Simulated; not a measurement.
CaB₄O₇: ¹¹B NMR of the central transition

Cell: a Materials Project structure (computed, not necessarily an observed phase), atoms as given.

```cif
data_CaB4O7
_symmetry_space_group_name_H-M 'Pmn2_1'
_symmetry_Int_Tables_number 31
_cell_length_a 10.5621
_cell_length_b 4.3581
_cell_length_c 4.1833
_cell_angle_alpha 90.000
_cell_angle_beta 90.000
_cell_angle_gamma 90.000
loop_
_atom_site_label
_atom_site_type_symbol
_atom_site_symmetry_multiplicity
_atom_site_Wyckoff_symbol
_atom_site_fract_x
_atom_site_fract_y
_atom_site_fract_z
Ca Ca 2 a 0.5000 0.8001 0.6043
B3 B 4 b 0.7493 0.1782 0.6130
B5 B 4 b 0.8796 0.6734 0.5913
O11 O 4 b 0.3624 0.6479 0.1677
O14 O 4 b 0.3665 0.2772 0.7502
O17 O 2 a 0.0000 0.7839 0.7009
O19 O 4 b 0.7748 0.8627 0.7540
```

One atom of each set is listed.

Method: Kohn–Sham DFT, PBE, plane waves and PAW, scalar-relativistic, 420 eV cutoff, Γ-centred 3×6×6 k-points, Fermi–Dirac smearing 0.02 eV.

¹¹B has I = 3/2 and Q = 40.59 mb (Pyykkö 2018); at 18.8 T its Larmor frequency is ν₀ = 256.9 MHz. Only the quadrupole interaction is simulated: positions count from each site's isotropic chemical shift, and J coupling is left out, as are shift anisotropy and dipolar coupling, which fast spinning averages.

Question: What does the ¹¹B spectrum (fast magic-angle spinning) show for each site?

Answer: 

```
site         first shell  C_Q (MHz)     η  P_Q (MHz)  δ_QIS (ppm)  breadth (kHz)
  B3  4 O at 1.42–1.53 Å     -0.868  0.81      0.959       -0.348          0.203
  B5  4 O at 1.44–1.54 Å      0.832  0.30      0.845       -0.270          0.159
```

δ_QIS = −(ν_Q²/30ν₀²)[I(I+1) − 3/4](1 + η²/3) × 10⁶ ppm with ν_Q = 3|C_Q|/[2I(2I−1)]; it falls as 1/B₀² in ppm, and the breadth as 1/B₀ in kHz.

At this cell the PBE pressure is 7 GPa, so with PBE the cell would grow if it were relaxed. The entry's cell may itself be off. The largest force is 0.3 eV/Å, so the atoms aren't at the calculated equilibrium and relaxing them would move these values.

Hardware: 1 thread of Arm Neoverse V1 (aarch64; 8 cores open to the job, memory cap 2.5 GiB, no GPU), a shared host with a load of 0.3 a core. Wall time 99 s, CPU time 99 s, peak memory 0.64 GiB.
